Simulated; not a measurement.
Method: DFT PBE, scalar-relativistic, plane waves, PAW. Settings: cutoff 420 eV, Γ-centred meshes spaced at most about 0.3 Å⁻¹, and about 0.25 Å⁻¹ or finer for metals (2π included), Gaussian smearing. No spin polarisation.

These are static total energies at zero pressure.

Compare these two cells of Ta3Sn, each relaxed at this level.

A. Space group Pm-3m (No. 221), cubic, a = 4.226 Å. Around Ta lie 4 Sn at 2.99 Å and 8 Ta at 2.99 Å; Sn is surrounded by 12 Ta at 2.99 Å.

B. Space group R3m (No. 160), trigonal, a = 9.395 Å, c = 2.985 Å. Around Ta lie 3 Sn at 2.88–3.03 Å, 6 Ta at 2.90–2.98 Å, 4 Ta at 3.37 Å and 1 Sn at 3.73 Å; around Sn lie 9 Ta at 2.88–3.03 Å, 2 Sn at 2.98 Å and 3 Ta at 3.73 Å.

Question: Which form is favoured at zero pressure, and by what margin per atom?

Answer: A is lower, by 30 meV/atom. A has the Cu3Au (L1_2) type, space group Pm-3m (No. 221), 18.9 Å³/atom and no gap on its mesh; B has space group R3m (No. 160), 19.0 Å³/atom and no gap. Counting all near atoms (those within 1.25 times the shortest distance at each site; a plus sign parts nearer from farther groups), A has Ta 12, Sn 12 and B has Ta 9+4, Sn 11. Even the lower one lies +0.04 eV/atom against the reference forms of the elements (uncorrected), so neither is stable at this level. Origin: A, invented; B, invented, then shaken at random and relaxed again. The lowest form computed isn't among them: it has the A15 type, space group Pm-3n (No. 223), 18.8 Å³/atom, is reached from a cell as deposited in COD and lies 74 meV/atom below the best shown.

For metals, differences of a few meV/atom aren't resolved. These runs have no spin–orbit coupling, which can matter for Ta. Cells relaxed within their symmetry can be saddle points. Some candidate types were left out of the draw beforehand, so a known form may be missing.
